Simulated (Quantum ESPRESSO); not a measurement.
**MnCuO2 (Crednerite) under changes of volume**

One of the cells (11.378 Å³/atom); the others are scaled copies at fixed shape and fractional positions:

```xyz
4
Lattice="2.7650 -1.4420 0.0000 2.7650 1.4420 0.0000 -1.4867 0.0000 5.7075" Properties=species:S:1:pos:R:3 pbc="T T T"
Cu    2.0216    0.0000    2.8538
Mn    0.0000    0.0000    0.0000
O     1.9554    0.0000    4.8914
O     2.0879    0.0000    0.8162
```

- Program: Quantum ESPRESSO 7.5
- Functional: LDA
- Potentials or basis: GBRV 1.5 LDA
- Cutoff: 762 eV
- Density cutoff: 6095 eV
- k mesh: 6 × 6 × 3
- Occupations: fermi-dirac, width 0.05 eV
- Spin: collinear spin, ferromagnetic start
- Starting moments: [0.6, 4.0, 0.0, 0.0] μB

```csv
volume (Å³/atom),energy over the lowest point (meV/atom),pressure (GPa),moment (μB per cell)
10.696,68.17,17.2,3.05
10.923,43.97,14.5,3.37
11.151,24.99,10.8,3.49
11.378,11.69,7.0,3.56
11.606,?,?,?
11.834,0.00,0.8,3.70
12.061,0.32,-1.9,3.76
```

Problem. What does the run at 11.606 Å³/atom give?

Solution. Energy over the lowest point 3.61 meV/atom; pressure 3.7 GPa; moment 3.63 μB per cell.

Worked out: A Birch-Murnaghan fit of order 3 (a polynomial in V^(-2/3)) to the other rows has its minimum at 11.91 Å³/atom with B0 = V·E''(V) = 152 GPa and B' = 3.2 at fixed shape and positions, which overstates the stiffness. It gives 3.52 meV/atom at 11.606 Å³/atom, against the run's 3.61, and -dE/dV = 4.2 GPa, against 3.7. A parabola through the other rows of the moment, of slope 0.289 μB per Å³/atom there, gives 3.68 μB, against the run's 3.63.

Energies are extrapolated to zero smearing.

Caveats: all runs use coarse meshes; only a ferromagnetic start was run, and an antiferromagnetic order may lie lower in energy.

Cost: 7 timed runs behind this (LDA single point; inputs of 4 atoms) needed 61 s to 1.8 min of wall time each (median 81 s), on 2 MPI ranks of AMD EPYC 7R43 (Zen 3). Launch command: `OMP_NUM_THREADS=1 mpirun -n 2 pw.x -nk 2 -in pw.in > pw.out`. The hosts were shared with other jobs, which can slow a run.
